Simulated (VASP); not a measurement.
The system is CsGeBr3.

```
Cs Ge Br
1.0
     3.96928    2.29167    3.33497
    -3.96928    2.29167    3.33497
     0.00000   -4.58333    3.33497
Cs Ge Br
1 1 3
Direct
  0.00130 0.00130 0.00130
  0.47708 0.47708 0.47708
  0.02867 0.50547 0.50547
  0.50547 0.50547 0.02867
  0.50547 0.02867 0.50547
```

The cell comes from a database or a generator and needn't be the stable form of this composition.

```yaml
Program: VASP 6.6.1
Task: relaxation of cell and atoms
Functional: LDA
Potentials_or_basis: VASP PAW LDA potentials, release 64 (Cs_sv, Ge_d, Br)
Cutoff: 600 eV
k_mesh: 5 × 5 × 5
Occupations: gaussian, width 0.03 eV
Spin: no spin polarisation
```

At the start: pressure -1.9 GPa; volume 36.40 Å³/atom.

Problem. How do energy, volume and symmetry change on relaxing?

Solution. Over 19 steps the energy falls by 44.5 meV/atom and the volume is 31.10 Å³/atom (-14.6 %); space group Pm-3m (No. 221, to 0.05 Å).

The path:
| step | energy change (eV) | largest force (eV/Å) | pressure (GPa) | volume (Å³) |
| --- | --- | --- | --- | --- |
| 1 | 0.0000 | 0.1037 | -1.88 | 182.01 |
| 2 | -0.0908 | 0.4966 | -0.62 | 170.98 |
| 3 | -0.1012 | 0.6818 | 0.01 | 166.36 |
| 4 | -0.1495 | 0.4812 | 0.10 | 162.53 |
| 5 | -0.1990 | 0.2135 | 0.76 | 153.76 |
| 6 | -0.2129 | 0.0526 | -0.34 | 158.61 |
| 7 | -0.2135 | 0.0766 | -0.14 | 157.77 |
| 8 | -0.2158 | 0.0708 | -0.12 | 157.23 |
| 9 | -0.2192 | 0.0625 | 0.03 | 155.86 |
| 10 | -0.2147 | 0.0444 | 0.47 | 153.13 |
| 11 | -0.2196 | 0.0589 | 0.16 | 155.22 |
| 12 | -0.2206 | 0.0381 | -0.04 | 155.95 |
| 13 | -0.2206 | 0.0333 | -0.10 | 156.17 |
| 14 | -0.2215 | 0.0250 | -0.04 | 155.82 |
| 15 | -0.2220 | 0.0240 | 0.03 | 155.39 |
| 16 | -0.2221 | 0.0242 | 0.06 | 155.22 |
| 17 | -0.2223 | 0.0167 | -0.06 | 155.78 |
| 18 | -0.2223 | 0.0170 | -0.04 | 155.76 |
| 19 | -0.2225 | 0.0090 | 0.00 | 155.52 |

Final structure:
```cif
data_structure
_symmetry_space_group_name_H-M 'P 1'
_symmetry_Int_Tables_number 1
_cell_length_a 5.3777
_cell_length_b 5.3777
_cell_length_c 5.3777
_cell_angle_alpha 89.980
_cell_angle_beta 89.980
_cell_angle_gamma 89.980
_cell_volume 155.52
loop_
_atom_site_label
_atom_site_type_symbol
_atom_site_fract_x
_atom_site_fract_y
_atom_site_fract_z
_atom_site_occupancy
Cs1 Cs 0.00419 0.00419 0.00419 1
Ge1 Ge 0.50371 0.50371 0.50371 1
Br1 Br 0.00273 0.50369 0.50369 1
Br2 Br 0.50369 0.50369 0.00273 1
Br3 Br 0.50369 0.00273 0.50369 1
```

Timing: the LDA cell relaxation behind this (5 atoms in its input) took 4.6 min of wall time on 2 MPI ranks of Intel Xeon Platinum 8559C (Emerald Rapids). The command was `mpirun -np 2 vasp_std > vasp.out`. The host was shared with other jobs.
